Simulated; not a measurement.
# One atom moved along a line in ScAl2

Theory: DFT r2SCAN, scalar-relativistic, plane waves, PAW. The runs took a 500 eV cutoff, a Γ-centred 12×12×12 mesh and Gaussian smearing (0.15 eV). No spin polarisation. Energies are free energies at this smearing, counted from the undisturbed cell; pressure is positive in compression.

The undisturbed cell (relaxed at this level; with this scan's settings it stands at 0.1 GPa; it needn't be the usual structure):

```
Sc Al
1.0
     0.00000    3.77765    3.77765
     3.77765    0.00000    3.77765
     3.77765    3.77765    0.00000
Sc Al
2 4
Cartesian
  3.7777 3.7777 3.7777
  5.6665 5.6665 5.6665
  0.9444 0.9444 0.9444
  0.9444 2.8332 2.8332
  2.8332 0.9444 2.8332
  2.8332 2.8332 0.9444
```

Atom 3 (Al) is moved by x along the Cartesian unit vector (0.905, -0.302, -0.302); the cell and all other atoms stay fixed. The cell is metallic on the mesh throughout.

```tsv
x (Å)	ΔE (meV/cell)
-0.6000	1019.0
-0.3000	244.6
0.0000	0.0
0.4500	558.8
```

**Question.** Predict the pressure (GPa) at each point.

**Answer.**
| x (Å) | pressure (GPa) |
| --- | --- |
| -0.6000 | 3.6 |
| -0.3000 | 0.9 |
| 0.0000 | 0.1 |
| 0.4500 | 2.0 |

Run times: 4 of the runs behind this (r2SCAN single point; inputs of 6 atoms) needed 12 to 77 s of wall time each, on 1 to 2 threads of AMD EPYC 9R45 (Zen 5) or Arm Neoverse V2. The hosts were shared with other jobs. The program was a development build.
